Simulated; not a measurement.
Computed with an electronic-structure code, DFT PBE, scalar-relativistic, plane waves, PAW. Settings: cutoff 420 eV, Γ-centred meshes spaced at most about 0.3 Å⁻¹, and about 0.25 Å⁻¹ or finer for metals (2π included), Gaussian smearing. No spin polarisation in the final relaxations.

All energies are static (0 K, no zero-point motion). Lower structures may exist.

Question: Order these relaxed structures of ZrSiIr by energy, lowest first, with the energy over the lowest of them.
A.

```
Zr Si Ir
1.0
     4.28515    0.00000    0.00000
    -2.14257    3.71105    0.00000
     0.00000    0.00000    3.09355
Zr Si Ir
1 1 1
Direct
  0.66667 0.33333 0.00000
  0.33333 0.66667 0.50000
  0.00000 0.00000 0.50000
```

B.

```
Zr Si Ir
1.0
     6.57799    0.00000    0.00000
     0.00000    3.97828    0.00000
     0.00000    0.00000    7.43549
Zr Si Ir
4 4 4
Direct
  0.51789 0.25000 0.18180
  0.01789 0.25000 0.31820
  0.48211 0.75000 0.81820
  0.98211 0.75000 0.68180
  0.77855 0.25000 0.88150
  0.27855 0.25000 0.61850
  0.22145 0.75000 0.11850
  0.72145 0.75000 0.38150
  0.65168 0.25000 0.56506
  0.15168 0.25000 0.93494
  0.34832 0.75000 0.43494
  0.84832 0.75000 0.06506
```

Answer: B (0 meV/atom), A (179 meV/atom). Forms: B Pnma; A P-6m2. Counting Si atoms around Ir and Zr (those within 1.25 times the shortest such distance or 1.15 times the sum of covalent radii): B has Zr 5, Ir 4; A has Zr 6, Ir 3.

These runs have no spin–orbit coupling, which can matter for Ir. The Pnma cell at 16.2 Å³/atom was relaxed from a Materials Project cell. Cells relaxed within their symmetry can be saddle points. Some candidate types were left out of the draw beforehand, so a known form may be missing.

Timing: of two of the runs behind this (PBE cell relaxation; inputs of 3 to 12 atoms), the shorter took 1.9 min of wall time and the longer 10 min, on one thread of Intel Xeon at 2.7 GHz. Launch command: `dft run input.yaml --threads 1 --pin off --max-ram 2560MiB --backend cpu --events-out ev --progress --plain --runs-dir out`. The hosts were shared, and the program was a development build.
